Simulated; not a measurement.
TaMoW under changes of volume

One of the cells (16.472 Å³/atom); the others are scaled copies at fixed shape and fractional positions:

```
CELL_PARAMETERS angstrom
0.00000 2.28605 6.74685
1.60195 0.00000 6.74685
1.60195 2.28605 0.00000
ATOMIC_POSITIONS crystal
W 0.33609 0.33609 0.66391
Ta 0.66631 0.66631 0.33369
Mo 0.99760 0.99760 0.00240
```

The cell comes from a database or a generator and needn't be the stable form of this composition.

```yaml
Program: an electronic-structure code
Functional: PBEsol
Potentials_or_basis: built-in PAW
Cutoff: "420 eV (not typed: the program's choice for these potentials)"
k_mesh: 10 × 10 × 10
Occupations: fermi-dirac, width 0.05 eV
Spin: no spin polarisation
```

| volume (Å³/atom) | energy over the lowest point (meV/atom) | pressure (GPa) | largest force (eV/Å) |
| --- | --- | --- | --- |
| 15.484 | 21.16 | 11.5 | 0.179 |
| 15.813 | 4.31 | 5.0 | 0.120 |
| 16.143 | 0.00 | -0.7 | 0.066 |
| 16.472 | 7.00 | -5.9 | 0.028 |
| 16.801 | 24.18 | -10.6 | 0.029 |
| 17.131 | 50.54 | -14.9 | 0.071 |
| 17.460 | ? | ? | ? |

Q: What does the run at 17.460 Å³/atom give?

A: Energy over the lowest point 85.13 meV/atom; pressure -18.6 GPa; largest force 0.110 eV/Å.

Worked out: A Birch-Murnaghan fit of order 3 (a polynomial in V^(-2/3)) to the other rows has its minimum at 16.10 Å³/atom with B0 = V·E''(V) = 273 GPa and B' = 4.2 at fixed shape and positions, which overstates the stiffness. It gives 85.07 meV/atom at 17.460 Å³/atom, against the run's 85.13, and -dE/dV = -18.7 GPa, against -18.6.

Energies are extrapolated to zero smearing.

Caveats: the PAW data sets come from PBE, with cores solved anew for the run's functional, which leaves a small shift of forces and pressure.

Timing: 7 timed runs behind this (PBEsol single point; inputs of 3 atoms) needed 9.8 to 15 s of wall time each (median 10 s), on one thread of Intel Xeon at 2.3 GHz. Launch command: `dft run input.yaml --threads 1 --pin off --max-ram 3584MiB --backend cpu --events-out ev --progress --plain --runs-dir out`. The hosts were shared, so the times are rough. The program was a development build.
